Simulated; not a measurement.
**YZn under changes of volume**

One of the cells (26.013 Å³/atom); the others are scaled copies at fixed shape and fractional positions:

```
CELL_PARAMETERS angstrom
0.00000 2.96299 2.96299
2.96299 0.00000 2.96299
2.96299 2.96299 0.00000
ATOMIC_POSITIONS crystal
Y 0.00000 0.00000 0.00000
Zn 0.50000 0.50000 0.50000
```

The cell comes from a database or a generator and needn't be the stable form of this composition.

| Item | Value |
| --- | --- |
| Program | unnamed code |
| Functional | PBE |
| Potentials or basis | built-in PAW |
| Cutoff | 420 eV (not typed: the program's choice for these potentials) |
| k mesh | 8 × 8 × 8 |
| Occupations | fermi-dirac, width 0.05 eV |
| Spin | no spin polarisation |

```tsv
volume (Å³/atom)	energy over the lowest point (meV/atom)	pressure (GPa)
24.452	15.01	3.5
24.972	?	?
25.493	1.14	0.9
26.013	0.00	-0.2
26.533	2.22	-1.2
27.053	7.48	-2.0
27.574	15.49	-2.8
```

What does the run at 24.972 Å³/atom give?

Energy over the lowest point 6.01 meV/atom; pressure 2.1 GPa.

Worked out: A Birch-Murnaghan fit of order 3 (a polynomial in V^(-2/3)) to the other rows has its minimum at 25.92 Å³/atom with B0 = V·E''(V) = 53 GPa and B' = 4.1. It gives 6.01 meV/atom at 24.972 Å³/atom, against the run's 6.01, and -dE/dV = 2.1 GPa, against 2.1.

Energies are extrapolated to zero smearing.

Time and hardware: 7 timed runs behind this (PBE single point; inputs of 2 atoms) took 0.66 to 0.87 s of wall time each (median 0.71 s), on 2 threads of Arm Neoverse V2. Launch command: `dft run input.yaml --threads 2 --pin off --max-ram 5120MiB --backend cpu --events-out ev --progress --plain --runs-dir out`. The hosts were shared, and the program was a development build.
